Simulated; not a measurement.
# How much do the gradients of Rb₂TaCuS₄ depend on the method?

Cell: a computed structure from the Materials Project (it need not be an observed phase), atoms as given.

```cif
data_Rb2TaCuS4
_symmetry_space_group_name_H-M 'Fddd:1'
_symmetry_Int_Tables_number 70
_cell_length_a 5.6126
_cell_length_b 13.8416
_cell_length_c 24.3265
_cell_angle_alpha 90.000
_cell_angle_beta 90.000
_cell_angle_gamma 90.000
loop_
_atom_site_label
_atom_site_type_symbol
_atom_site_symmetry_multiplicity
_atom_site_Wyckoff_symbol
_atom_site_fract_x
_atom_site_fract_y
_atom_site_fract_z
Rb Rb 16 g 0.5000 0.5000 0.8225
Ta Ta 8 a 0.0000 0.0000 0.0000
Cu Cu 8 b 0.5000 0.5000 0.5000
S S 32 h 0.5082 0.3455 0.6965
```

One atom of each set is listed; the run and its k-mesh use a cell of 16 atoms with edges of 13.99, 12.48, 7.47 Å.

First run. Method: Kohn–Sham DFT, PBE, plane waves and PAW, scalar-relativistic, 420 eV cutoff, Γ-centred 6×6×6 k-points, Fermi–Dirac smearing 0.02 eV.

```tsv
site	V_zz (10²¹ V/m²)	η
Rb	1.03	0.90
Ta	-10.64	0.57
Cu	-0.94	0.64
S	4.68	0.22
```

Second run. The same atoms and settings, except that the functional is r2SCAN and the cutoff is 500 eV.

Question: What does the second run give?

Answer: 

| site | V_zz | η | change of V_zz |
| --- | --- | --- | --- |
| Rb | 1.18 | 0.86 | +0.15 |
| Ta | -11.01 | 0.54 | -0.37 |
| Cu | -1.27 | 0.46 | -0.33 |
| S | 4.26 | 0.32 | -0.42 |

The largest change of V_zz is on S, from 4.68 to 4.26. In per cent, |V_zz| changes by +14 on Rb, +3 on Ta, +35 on Cu, -9 on S (all sites that start above 0.5). Where |V_zz| stays above 0.1, η moves most on Cu, from 0.64 to 0.46.

Without spin–orbit coupling the gradients at and beside Ta can be off by some per cent, at some sites by more. With these PAW files V_zz is typically within 2 to 3 % of all-electron values, but misses above 10 % occur on Ta.
For the second run: The largest force is 0.3 eV/Å, so the atoms aren't at the calculated equilibrium and relaxing them would move these values.

Time and hardware: of two timed runs behind this (inputs of 16 atoms), the shorter took 2.8 min of wall time and the longer 4.9 min, on one thread of Intel Xeon Platinum 8488C (Sapphire Rapids). Launch command: `dft run input.yaml --threads 1 --pin off --max-ram 2560MiB --backend cpu --events-out ev --progress --plain --runs-dir out`. The hosts were shared, and the program was a development build.
